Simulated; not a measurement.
**Re-187 fingerprints of the forms of BaReH9**

Method: Kohn–Sham DFT, r2SCAN, plane waves and PAW, scalar-relativistic, 500 eV cutoff. Q(Re-187) = 2070 mb, I = 5/2. The cells come from the Materials Project (computed, not necessarily observed phases), with the atoms as given. Forces reach 0.3 eV/Å in them. Spin–orbit coupling is left out, which moves gradients at and beside heavy atoms (Ba, Re) by some per cent and at some sites by far more.

Problem. A calculated Re-187 parameter set reads: |C_Q| = 179 MHz, η = 0.00. Which structure does it belong to?
A.
BaReH9
```cif
data_BaReH9
_symmetry_space_group_name_H-M 'P6_3/mmc'
_symmetry_Int_Tables_number 194
_cell_length_a 5.2252
_cell_length_b 5.2252
_cell_length_c 9.6905
_cell_angle_alpha 90.000
_cell_angle_beta 90.000
_cell_angle_gamma 120.000
loop_
_atom_site_label
_atom_site_type_symbol
_atom_site_symmetry_multiplicity
_atom_site_Wyckoff_symbol
_atom_site_fract_x
_atom_site_fract_y
_atom_site_fract_z
Ba Ba 2 a 0.0000 0.0000 0.5000
Re Re 2 c 0.6667 0.3333 0.7500
H5 H 12 k 0.5332 0.0664 0.8736
H9 H 6 h 0.2994 0.1497 0.7500
```
B.
BaReH9
Space group Cmcm (No. 63); a = 5.2075, b = 9.4072, c = 9.3657 Å.

| site | Wyckoff | site symmetry | x | y | z |
| --- | --- | --- | --- | --- | --- |
| Ba | 4a | 2/m.. | 0.0000 | 0.0000 | 0.0000 |
| Re | 4c | m2m | 0.5000 | 0.1841 | 0.2500 |
| H5 | 8f | m.. | 0.5000 | 0.1106 | 0.0853 |
| H9 | 16h | 1 | 0.7432 | 0.2500 | 0.3516 |
| H17 | 8g | ..m | 0.7136 | 0.0451 | 0.2500 |
| H21 | 4c | m2m | 0.5000 | 0.3624 | 0.2500 |
C.
BaReH9
Space group P2_1/m (No. 11); a = 5.1971, b = 9.5165, c = 5.2299 Å, β = 115.85°.

| site | Wyckoff | site symmetry | x | y | z |
| --- | --- | --- | --- | --- | --- |
| Ba | 2a | -1 | 0.0000 | 0.5000 | 0.0000 |
| Re | 2e | m | 0.6516 | 0.2500 | 0.3944 |
| H5 | 2e | m | 0.7154 | 0.2500 | 0.1005 |
| H7 | 2e | m | 0.2928 | 0.2500 | 0.1749 |
| H9 | 2e | m | 0.8416 | 0.2500 | 0.7476 |
| H11 | 4f | 1 | 0.5012 | 0.3547 | 0.5563 |
| H15 | 4f | 1 | 0.9442 | 0.3565 | 0.4909 |
| H19 | 4f | 1 | 0.5606 | 0.4071 | 0.2296 |

Solution. A. BaReH9 in P6_3/mmc gives |C_Q| = 179 MHz, η = 0.00; there Re has 9 H at 1.66–1.70 Å. BaReH9 in Cmcm gives |C_Q| = 127 MHz, η = 0.97; there Re has 9 H at 1.68–1.72 Å. BaReH9 in P2_1/m gives |C_Q| = 302 MHz, η = 0.66; there Re has 9 H at 1.67–1.71 Å.

Time and hardware: 3 timed runs behind this (inputs of 22 atoms) took 39 s to 1.7 min of wall time each, on one thread of various Arm Neoverse and Intel Xeon processors. Launch command: `dft run input.yaml --threads 1 --pin off --max-ram 2560MiB --backend cpu --events-out ev --progress --plain --runs-dir out`. The hosts were shared, so the times are rough. The program was a development build.
